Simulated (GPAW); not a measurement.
# GaSb (F-43m) in GPAW: settings compared, part 2 of 3

GPAW 26.7.0.

### Step 4. Equation of state, optPBE-vdW

run.py

```python
from ase.eos import EquationOfState
from ase.io import Trajectory, read
from ase.units import GPa
from gpaw import GPAW, PW

atoms = read('GaSb.xyz')

traj = Trajectory('eos.traj', 'w')
volumes, energies = [], []
for x in [0.94, 0.96, 0.98, 1.0, 1.02, 1.04, 1.06]:
    a = atoms.copy()
    a.set_cell(atoms.cell * x**(1 / 3), scale_atoms=True)
    calc = GPAW(mode=PW(600),
                xc={'name': 'optPBE-vdW', 'backend': 'libvdwxc'},
                kpts={'size': (6, 6, 6), 'gamma': True},
                occupations={'name': 'fermi-dirac', 'width': 0.05},
                nbands=18,
                convergence={'density': 1e-05, 'energy': 1e-05},
                maxiter=150,
                txt=f'eos-{x:.2f}.txt')
    a.calc = calc
    energies.append(a.get_potential_energy(force_consistent=True))
    volumes.append(a.get_volume())
    calc.write(f'eos-{x:.2f}.gpw')
    traj.write(a)
    print(f'{x:.2f} {volumes[-1]:10.4f} A^3 {energies[-1]:14.6f} eV', flush=True)

v0, e0, B = EquationOfState(volumes, energies, eos='birchmurnaghan').fit()
print(f'V0 = {v0:.4f} A^3, E0 = {e0:.6f} eV, B0 = {B / GPa:.2f} GPa')
```

GaSb.xyz

```xyz
2
Lattice="0.0000000000 3.0590000000 3.0590000000 3.0590000000 0.0000000000 3.0590000000 3.0590000000 3.0590000000 0.0000000000" Properties=species:S:1:pos:R:3 pbc="T T T"
Sb     4.5885000000      4.5885000000      4.5885000000
Ga     0.0000000000      0.0000000000      0.0000000000
```

Potentials or basis: GPAW PAW data sets (gpaw-data 1.2.1), pw.

Started as:

```
$ OMP_NUM_THREADS=1 python run.py
```

The program printed:

```text
__  _  _
 | _ |_)|_||  |
 |__||  | ||/\| - 26.7.0

Input parameters:
  mode=PW(ecut=600.0),
  convergence={'density': 1e-05, 'energy': 1e-05},
  kpts=MonkhorstPack(size=(6, 6, 6), gamma=True),
  maxiter=150,
  nbands=18,
  occupations=Occupations(name='fermi-dirac', width=0.05),
  xc=XC(name='optPBE-vdW', backend='libvdwxc')

Diagonalizing LCAO Hamiltonian
Converting LCAO to pw mode

                     Sb

       Ga

Atoms  # Å, Bohr magnetons
|   | symbol |        x |        y |        z |    initial magnetic moments |
|---|--------|----------|----------|----------|-----------------------------|
| 0 |     Sb | 4.526486 | 4.526486 | 4.526486 | ( 0.0000,  0.0000,  0.0000) |
| 1 |     Ga | 0.000000 | 0.000000 | 0.000000 | ( 0.0000,  0.0000,  0.0000) |

Unit cell  # Å
| periodic |        x |        y |        z |  lengths |    angles |
|----------|----------|----------|----------|----------|-----------|
|      yes | 0.000000 | 3.017657 | 3.017657 | 4.267612 | 60.000000 |
|      yes | 3.017657 | 0.000000 | 3.017657 | 4.267612 | 60.000000 |
|      yes | 3.017657 | 3.017657 | 0.000000 | 4.267612 | 60.000000 |

Number of symmetries: 24
Symmetry operations  # r_c * U_cc + t_c -> r_c
|    | kind |            matrix            |
|----|------|------------------------------|
|  0 |  E   |  1, 0, 0,  0, 1, 0,  0, 0, 1 |
|  1 |  σ   |  1, 0, 0,  0, 0, 1,  0, 1, 0 |
|  2 |  σ   |  1, 0,-1,  0, 1,-1,  0, 0,-1 |
|  3 |  C3  |  1, 0,-1,  0, 0,-1,  0, 1,-1 |
|  4 |  C3  |  1,-1, 0,  0,-1, 1,  0,-1, 0 |
|  5 |  σ   |  1,-1, 0,  0,-1, 0,  0,-1, 1 |
|  6 |  σ   |  0, 1, 0,  1, 0, 0,  0, 0, 1 |
|  7 |  C3  |  0, 1, 0,  0, 0, 1,  1, 0, 0 |
|  8 |  C2  |  0, 1,-1,  1, 0,-1,  0, 0,-1 |
|  9 |  S4  |  0, 1,-1,  0, 0,-1,  1, 0,-1 |
| 10 |  C3  |  0, 0, 1,  1, 0, 0,  0, 1, 0 |
| 11 |  σ   |  0, 0, 1,  0, 1, 0,  1, 0, 0 |
| 12 |  S4  |  0, 0,-1,  1, 0,-1,  0, 1,-1 |
| 13 |  C3  |  0, 0,-1,  0, 1,-1,  1, 0,-1 |
| 14 |  S4  |  0,-1, 1,  1,-1, 0,  0,-1, 0 |
| 15 |  C2  |  0,-1, 1,  0,-1, 0,  1,-1, 0 |
| 16 |  C3  |  0,-1, 0,  1,-1, 0,  0,-1, 1 |
| 17 |  S4  |  0,-1, 0,  0,-1, 1,  1,-1, 0 |
| 18 |  S4  | -1, 1, 0, -1, 0, 1, -1, 0, 0 |
| 19 |  C3  | -1, 1, 0, -1, 0, 0, -1, 0, 1 |
| 20 |  C3  | -1, 0, 1, -1, 1, 0, -1, 0, 0 |
| 21 |  S4  | -1, 0, 1, -1, 0, 0, -1, 1, 0 |
| 22 |  σ   | -1, 0, 0, -1, 1, 0, -1, 0, 1 |
| 23 |  C2  | -1, 0, 0, -1, 0, 1, -1, 1, 0 |

BZ-sampling:
  Number of BZ points: 216
  Number of IBZ points: 16

  Monkhorst-Pack size: [6, 6, 6]
  Monkhorst-Pack shift: [0.08333333333333333, 0.08333333333333333, 0.08333333333333333]

K-points  # in reciprocal-cell coordinates
|     |                                coordinates |     weight |
|-----|--------------------------------------------|------------|
|   0 | (  0.00000000,   0.00000000,   0.00000000) | 0.00462963 |
|   1 | (  0.16666667,   0.16666667,   0.00000000) | 0.02777778 |
|   2 | (  0.16666667,   0.16666667,   0.16666667) | 0.03703704 |
[... 56 lines left out ...]

    Using partial waves for Sb as LCAO basis

  Ga:
    name:    Gallium
    Z:       31.0
    valence: 3
    core:    28
    charge:  0.0  # [|e|]
    compensation charges:
      type: gauss
      rc: 0.37  # [Å]
      lmax: 2
    cutoffs:
      filter: 2.06  # [Å]
      core: 4.17  # [Å]
    projectors
    | kind |    occ | energy [eV] | rcut [Å] |
    |------|--------|-------------|----------|
    |   4s |  2.000 |      -8.945 |    1.164 |
    |   4p |  1.000 |      -2.580 |    1.164 |
    |    s |        |      18.266 |    1.164 |
    |    p |        |      24.631 |    1.164 |
    |    d |        |       0.000 |    1.164 |

    Using partial waves for Ga as LCAO basis

Reference energy: -229166.229777  # eV

eigensolver:
  PPCG
  Converge bands: occupied
  niter=2

density mixing:
  MSR1-Mixer
  Pratt-step length: 0.05
  Maximum mixing coefficient: 0.75
  Old densities: 10
  SVD Regularization: 0.005
  Good broyden scale: 1.0
  Trust region scale: 1.0
  Backstep threshold: 4.0
  History deletion threshold: 6.0
  Fourier metric: weight=20.0, sigma=0.015

occupation numbers:
  Fermi-Dirac:
    width: 0.0500  # eV

poisson solver:
  ecut: 4800.0  # eV

xc functional:
  name: vdW-optPBE with libvdwxc
  Mode: serial
  Semilocal: GGA_X_OPTPBE_VDW+LDA_C_PW with 2 nearest neighbor stencil
  Corresponding non-local functional: vdW-DF
  Local blocksize: 50 x 50 x 50
  PAW datasets: PBE

convergence criteria:
[... 6 lines left out ...]
|iter     | |      energy | eigst |  dens |
|---------|-|-------------|-------|-------|
|iter:   1| |  -44.713206 | +0.16 |       |
|iter:   2| |  -44.716742 | -2.08 | -1.29 |
|iter:   3| |  -44.705820 | -2.34 | -1.31 |
|iter:   4| |  -44.708055 | -3.08 | -1.88 |
|iter:   5| |  -44.708339 | -4.50 | -2.65 |
|iter:   6| |  -44.708372 | -5.29 | -3.19 |
|iter:   7| |  -44.708372c| -6.64 | -4.10 |
|iter:   8| |  -44.708373c| -7.61c| -4.53 |
|iter:   9| |  -44.708373c| -8.38c| -5.53c|

Converged in 9 steps
Energy contributions relative to reference atoms: (reference = -229166.229777)

Energy contributions:
  Kinetic:          21.013769
  Coulomb:         -18.149604
  Zero:             -0.004249
  External:          0.000000
  Xc:              -47.568177
  Entropy:          -0.000224
  Spinorbit:         0.000000
  ----------------------------
  Free energy:     -44.708484
  Extrapolated:    -44.708373

dipole moment: (-10.767096, -10.767096, -10.767096)  # |e|*Ang

Fermi level: 5.541
Eigenvalues  # (at kpt = [0.000, 0.000, 0.000])
| band index |      eig [eV] | occ [0-2] |
|------------|---------------|-----------|
|          0 |       -23.735 |     2.000 |
|          1 |       -23.735 |     2.000 |
|          2 |       -23.735 |     2.000 |
|          3 |       -23.714 |     2.000 |
|          4 |       -23.714 |     2.000 |
|          5 |        -6.392 |     2.000 |
[... 10 lines left out ...]
|         16 |        14.931 |     0.000 |
|         17 |        14.931 |     0.000 |

Gap: 0.359 eV
Transition (v -> c):
  (s=0, k=0, n=8, [0.00, 0.00, 0.00]) -> (s=0, k=0, n=9, [0.00, 0.00, 0.00])
No difference between direct/indirect transitions
# Writing to eos-0.96.gpw (mode='')
```

stdout:

```text
0.94    53.8141 A^3     -44.658996 eV
0.96    54.9591 A^3     -44.708484 eV
0.98    56.1041 A^3     -44.747243 eV
1.00    57.2491 A^3     -44.776826 eV
1.02    58.3941 A^3     -44.798772 eV
1.04    59.5390 A^3     -44.813200 eV
1.06    60.6840 A^3     -44.820677 eV
<dir> UserWarning: The minimum volume of your fit is not in your volumes.  You may not have a minimum in your dataset!
  warnings.warn(
V0 = 61.6442 A^3, E0 = -44.822711 eV, B0 = 40.33 GPa
```

eos-0.94.txt:

```text
SCF iterations
|iter     | |      energy | eigst |  dens |
|---------|-|-------------|-------|-------|
|iter:   1| |  -44.666882 | +0.16 |       |
|iter:   2| |  -44.669991 | -2.06 | -1.28 |
|iter:   3| |  -44.656541 | -2.34 | -1.31 |
|iter:   4| |  -44.658640 | -3.08 | -1.88 |
|iter:   5| |  -44.658921 | -4.47 | -2.66 |
|iter:   6| |  -44.658951 | -5.30 | -3.20 |
|iter:   7| |  -44.658951c| -6.70 | -4.14 |
|iter:   8| |  -44.658952c| -7.69c| -4.56 |
|iter:   9| |  -44.658952c| -8.43c| -5.60c|

Converged in 9 steps
Energy contributions relative to reference atoms: (reference = -229166.229777)

Energy contributions:
  Kinetic:          23.530623
  Coulomb:         -20.230234
  Zero:             -0.003182
  External:          0.000000
  Xc:              -47.956114
  Entropy:          -0.000090
  Spinorbit:         0.000000
  ----------------------------
  Free energy:     -44.658996
  Extrapolated:    -44.658952

dipole moment: (-10.619292, -10.619292, -10.619292)  # |e|*Ang

Fermi level: 5.832
Eigenvalues  # (at kpt = [0.000, 0.000, 0.000])
| band index |      eig [eV] | occ [0-2] |
|------------|---------------|-----------|
|          0 |       -23.544 |     2.000 |
|          1 |       -23.544 |     2.000 |
|          2 |       -23.544 |     2.000 |
|          3 |       -23.521 |     2.000 |
|          4 |       -23.521 |     2.000 |
|          5 |        -6.318 |     2.000 |
[... 10 lines left out ...]
|         16 |        15.179 |     0.000 |
|         17 |        15.179 |     0.000 |

Gap: 0.518 eV
Transition (v -> c):
  (s=0, k=0, n=8, [0.00, 0.00, 0.00]) -> (s=0, k=0, n=9, [0.00, 0.00, 0.00])
No difference between direct/indirect transitions
# Writing to eos-0.94.gpw (mode='')
```

Results:

* Equilibrium volume: 30.82 Å³/atom (rough: see the caveat)
* Bulk modulus: 40 GPa (rough)

Energy against volume, from the lowest point:
| volume (Å³/atom) | energy (meV/atom) |
| --- | --- |
| 26.907 | 80.84 |
| 27.480 | 56.10 |
| 28.052 | 36.72 |
| 28.625 | 21.93 |
| 29.197 | 10.95 |
| 29.770 | 3.74 |
| 30.342 | 0.00 |

Caveat: the minimum lies near or beyond the end of the volumes run; the PAW data sets were made with another functional, which shifts forces and pressure a little. The run has no spin-orbit coupling, so splittings on Sb are missing.

(Continued in part 3 of 3.)
